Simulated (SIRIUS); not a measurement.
## Fe: single point with PBEsol

Crystal: Fe.

```
CELL_PARAMETERS angstrom
0.02266 1.95064 1.98371
1.54059 0.03774 1.96369
1.53438 1.92558 0.04203
ATOMIC_POSITIONS crystal
Fe 0.00146 0.98934 0.00323
```

The cell isn't the ideal one: cell strained at random.

| Property | Result |
| --- | --- |
| Program | SIRIUS 7.12.0 |
| Task | single point |
| Functional | PBEsol |
| Potentials or basis | all-electron FP-LAPW |
| Cutoff | 213 eV |
| Basis | apw+lo standard |
| k mesh | 13 × 13 × 13 |
| Occupations | fermi-dirac, width 0.05 eV |
| Spin | collinear spin, ferromagnetic start |
| Starting moments | [3.0] μB |

| Item | Value |
| --- | --- |
| Band gap on the k mesh | none (metal or under the smearing width) |
| Net moment | 2.21 μB per cell |
| Site moments | Fe +2.24 μB |
| All electrons inside the program's atomic spheres | Fe 24.71 (radii Fe 2.22 bohr) |

Levels at points of the mesh, in eV from the Fermi level:
Spin up:
| k point | band 7 | band 8 | band 9 | band 10 | band 11 | band 12 |
| --- | --- | --- | --- | --- | --- | --- |
| (0.00, 0.00, 0.00) | -2.35 | -1.95 | -1.43 | -0.88 | 22.71 | 24.37 |
Spin down:
```csv
k point,band 4,band 5,band 6,band 7,band 8,band 9,band 10,band 11
"(0.00, 0.00, 0.00)",-51.20,-8.32,-0.76,-0.44,0.16,1.05,1.87,22.68
```

It took 3.4 min on 1 thread of Arm Neoverse V1, on a shared host, peak memory 1.6 GiB.
